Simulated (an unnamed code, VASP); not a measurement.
CuO: VASP beside the unnamed code

Contents of INCAR:

```
SYSTEM = CuO
PREC = Accurate
ENCUT = 520
EDIFF = 1E-7
ISMEAR = -1
SIGMA = 0.05
LREAL = .False.
LASPH = .True.
NELM = 60
ALGO = Normal
ISIF = 2
LWAVE = .False.
LCHARG = .False.
GGA = PE
NBANDS = 25
```

File KPOINTS:

```
regular mesh
0
Gamma
  10 10 5
  0 0 0
```

File POSCAR:

```
CuO
1.0
    2.3055752800     -1.7296126400      0.0728065900
    2.3157556600      1.7435441000      0.0481486400
   -0.7080927800     -0.0389675500      5.1290691300
Cu O
2 2
Direct
    0.0142532200      0.4796454100      0.0604322300
    0.4708797100      0.1540682100      0.4741201700
    0.5692681500      0.2960328600      0.2639427200
    0.4455989200      0.5702535100      0.7015048700
```

input.yaml

```yaml
crystal:
  lattice:
    - [2.30557528, -1.72961264, 0.07280659]
    - [2.31575566, 1.7435441, 0.04814864]
    - [-0.70809278, -0.03896755, 5.12906913]
  atoms:
    - { symbol: Cu, position: [0.01425322, 0.47964541, 0.06043223] }
    - { symbol: Cu, position: [0.47087971, 0.15406821, 0.47412017] }
    - { symbol: O, position: [0.56926815, 0.29603286, 0.26394272] }
    - { symbol: O, position: [0.44559892, 0.57025351, 0.70150487] }
hamiltonian:
  xc: pbe
  pseudopotentials: { kind: paw }
kpoints:
  mp_grid: { grid: [10, 10, 5] }
scf:
  occupations: { method: fermi_dirac, width: 0.05 }
output:
  forces: true
  stress: true
  eigenvalues: true
```

Change from the starting cell: all atoms moved at random, sigma 0.25 Å a component, cell strained at random, sigma 0.03.

Alike in both runs: task single point; functional PBE; k mesh 10 × 10 × 5; occupations fermi-dirac, width 0.05 eV; no spin polarisation.

```csv
,VASP,unnamed code
version,VASP 6.6.1,unnamed code
potentials or method,"VASP PAW PBE potentials, release 64 (Cu, O)",unnamed-code PAW
plane-wave cutoff (eV),520,420
valence electrons in the cell,34,50
```

|  | VASP | unnamed code | unnamed code less VASP |
| --- | --- | --- | --- |
| gap on the k mesh at the Fermi level (eV) | none | none | - |
| pressure (GPa) | 93.6 | 97.2 | +3.62 |
| largest component of the traceless stress (GPa) | 76.53 | 79.57 | +3.041 |
| rms of the force components (eV/Å) | 16.334 | 17.277 | +0.9428 |

Atom by atom the forces differ by 0.979 eV/Å (rms over components). A gap of «none» marks a metal or a gap that the smearing closes. The two sets of potentials don't hold the same shells in valence.

Caveats: the cell as given lies far from equilibrium; so large a pressure means that the cell lies far from this level's equilibrium, or that cutoff or potentials fall short; the run has no spin polarisation; semilocal functionals often make such compounds metallic where correlation or magnetic order opens a gap, which also shifts bond lengths; forces of over 1 eV/Å show positions far from the minimum, so gaps and moduli don't describe the material at rest; the pressure holds a Pulay correction of +0.9 GPa for the finite cutoff (unnamed code).

Run times:

- unnamed code: 33 s of wall time on 2 threads of an AMD EPYC (Zen 3), started by `dft run input.yaml --threads 2 --pin off --max-ram 5632MiB --backend cpu --events-out ev --progress --plain --runs-dir out`.

Each run was timed once on a shared host, so it is rough. A time includes anything else that the run computed. The unnamed code was a development build. These times show the scale of the cost.
